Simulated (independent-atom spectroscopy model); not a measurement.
# Cs₂GeF₆: X-ray fluorescence

Material: Cs₂GeF₆, density 4.136 g/cm³ (from a cell in the Crystallography Open Database). Calculated with the Sherman equation for a thick sample under monochromatic light: primary fluorescence only, ideal detector. Only a fixed set of main lines is modelled (Kα, Kβ; from Sc Lℓ, Lη, Lα, Lβ1-4,6,15, Lγ1-3; from Gd Mα and Mβ, which are rough), and Siegbahn partners within 80 eV are merged at their weighted mean. Lines under 1 keV or 0.3 % are left out.

Input settings:

```yaml
task: "xrf"
elements: ["Cs", "Ge", "F"]
counts: [2, 1, 6]
density: 4.136   # g/cm^3
photon_energy: 8.048   # keV
incidence_angle: 45   # deg
take_off_angle: 45   # deg
```

Conditions: 8.048 keV photons, incidence 45°, take-off 45° from the surface.

```
energy (keV)  assignment  relative intensity  depth (μm)
       3.795       Cs Lℓ                 3.1         2.9
       4.142       Cs Lη                 1.4         3.3
       4.285    Cs Lα1,2               100.0         3.5
       4.620      Cs Lβ1                60.9         3.9
       4.690    Cs Lβ3,4                21.3         4.0
       4.781      Cs Lβ6                0.99         4.1
       4.935   Cs Lβ2,15                18.6         4.3
       5.281      Cs Lγ1                 6.9         2.9
       5.549    Cs Lγ2,3                 3.1         2.6
```

The depth is the 1/e sampling depth of each line in this geometry.

No peak is listed for Ge, F: its lines are not excited, lie outside the range or fall under the cut.
